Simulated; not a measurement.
**Two runs on NbRu**

Structure from Materials Project entry mp-432 (possibly hypothetical), not relaxed further. The listed cell was then made from it by scaling, straining or moving an atom.

First run: DFT, r2SCAN, all-electron PAW with datasets made for the crystal, scalar-relativistic.

Command: `dft run input.yaml --threads 1 --pin off --max-ram 2048MiB --backend cpu --events-out ev --progress --plain --runs-dir out` The run took 48 s on 1 thread of Arm Neoverse V1, with other jobs on the host, peak memory 0.83 GiB.

```yaml
crystal:
  lattice:
    - [2.9916698273, 0.0, 0.0]
    - [0.0, 2.9916698273, 0.0]
    - [0.0, 0.0, 3.3556944824]
  atoms:
    - { symbol: Nb, position: [0.0, 0.0, 0.0] }
    - { symbol: Ru, position: [0.5, 0.5, 0.5] }
kpoints:
  mp_grid: { grid: [13, 13, 12] }
scf:
  occupations: { method: fermi_dirac, width: 0.03 }
hamiltonian:
  xc: r2scan
  pseudopotentials: { kind: all_electron, datasets: crystal }
output:
  forces: true
  stress: true
  eigenvalues: true
  efg: { contact_densities: true }
```

Result: converged; pressure 13.55 GPa; 11 SCF iterations.

Spin polarisation is left out, and whether a magnetic state lies lower isn't shown here.

The input is then changed:

```diff
@@ -8,9 +8,10 @@
     - { symbol: Ru, position: [0.5, 0.5, 0.5] }
 kpoints:
-  mp_grid: { grid: [13, 13, 12] }
+  mp_grid: { grid: [16, 16, 15] }
 scf:
   occupations: { method: fermi_dirac, width: 0.03 }
+  mixing: { preconditioner: kerker_dos }
 hamiltonian:
-  xc: r2scan
+  xc: revpbe
   pseudopotentials: { kind: all_electron, datasets: crystal }
 output:
```

Q: Predict the outcome of the changed run.

A: It converged; pressure 19.28 GPa; 12 SCF iterations.

The results part of its log:

```
SCF 1 converged in 12 iterations: F = -227251.269631 eV  dr2 = 4.07e-8
  Residual-converged pass: ⟨swp⟩=3.3  Hψ=18091  notcnv=0  max |occ|·‖R‖ = 5.2e-6 eV (tolerance 5.3e-6 eV)  dr2=3.92e-8  dr2_onsite=9.09e-9  max |Δocc| = 1.0e-9
  greatest PAW one-centre occupation: 0.997 electrons in one spin orbital (limit 2), on the Ru atom at site 1 (counted from 0), in its partial waves of l = 1
SCF converged after 12 iterations
Free energy (F): -227251.269631 eV
Harris-Foulkes:  -227251.269631 eV  (|F-HF|=2.67e-8)
Internal energy: -227251.262415 eV  (E = F + TS)
E sigma→0 (E₀):  -227251.266023 eV
Entropy (-TS):   -0.007216 eV (-3.608 meV/atom)
Past the cutoff: the bands carry plane waves up to 1.75 times it, of which those up to 1.5 times it add -0.000648 eV an atom, each by itself; the spheres take 0.000311 eV an atom off the energy for waves past 1.75 times it
By the cutoff:   a pressure is off by up to 0.008 GPa (1.2 times the spheres' own share and the shells' term, over an atom's volume, and 0.004 GPa: a bound that held against runs at twice the plane waves)
Past the cutoffs: a stress includes 0.0013 GPa for waves and charges beyond them, in addition to the slope of what the spheres take
In the spheres:  the bands' charges fall short by 3.7e-7 e at most (sound up to 1e-3)
Fermi energy:    24.409503 eV
--- Per-component energies (eV) ---
  The terms above E_closure are by the made datasets' own strengths, without shells solved beside the bands.
--- Forces (eV/Å), atoms counted from 1 ---
  atom   1  Nb     0.00000000     0.00000000     0.00000000
  atom   2  Ru     0.00000000     0.00000000     0.00000000
  max |Σ_I F_I| component: 1.97e-31 eV/Å
--- Stress (GPa, compression-positive) ---
       19.564425       0.000000       0.000000
        0.000000      19.564425       0.000000
        0.000000       0.000000      18.705952
  P = ⅓ Tr σ = 19.2783 GPa (192.783 kbar)
--- PAW observables at the nuclei: V_zz in 10²¹ V/m², potentials from the cell's mean, atoms counted from 1 ---
  atom   1  Nb V_zz =    -0.197905   η = 0.0000   by run symmetry: allowed
            electrostatic potential = -6148.736513 V   contact ρ = 541225.616657 e/Å³
  atom   2  Ru V_zz =    +4.689345   η = 0.0000   by run symmetry: allowed
            electrostatic potential = -6804.562608 V   contact ρ = 719854.329015 e/Å³
--- Band table (eV; the first three rows and the last of 360) ---
  k-point 0: bands = ["-48.4808", "-30.8953", "-18.5135", "-18.4246", "-18.4246", "-6.8667", "-6.6655", "-6.6655", "16.8735", "18.3648", "18.6197", "21.9857", "21.9857", "22.9821", "24.6735", "26.1359", "28.2788", "28.4723", "28.4723"]
  k-point 1: bands = ["-48.4807", "-30.8951", "-18.5146", "-18.4241", "-18.4241", "-6.8790", "-6.6661", "-6.6661", "16.9611", "18.4312", "18.6621", "22.0028", "22.0028", "23.0066", "24.5684", "26.1252", "28.2276", "28.2597", "28.2597"]
  k-point 2: bands = ["-48.4802", "-30.8945", "-18.5178", "-18.4228", "-18.4228", "-6.9137", "-6.6679", "-6.6679", "17.2181", "18.6236", "18.7886", "22.0550", "22.0550", "23.0781", "24.2704", "26.0847", "27.7284", "27.7284", "28.0816"]
  k-point 359: bands = ["-48.4461", "-30.7548", "-18.5933", "-18.5933", "-18.5197", "-7.2478", "-7.2478", "-7.0011", "20.6409", "21.0087", "21.1080", "21.1080", "21.9019", "21.9019", "24.1920", "24.9668", "27.6703", "28.8849", "32.6053"]
```
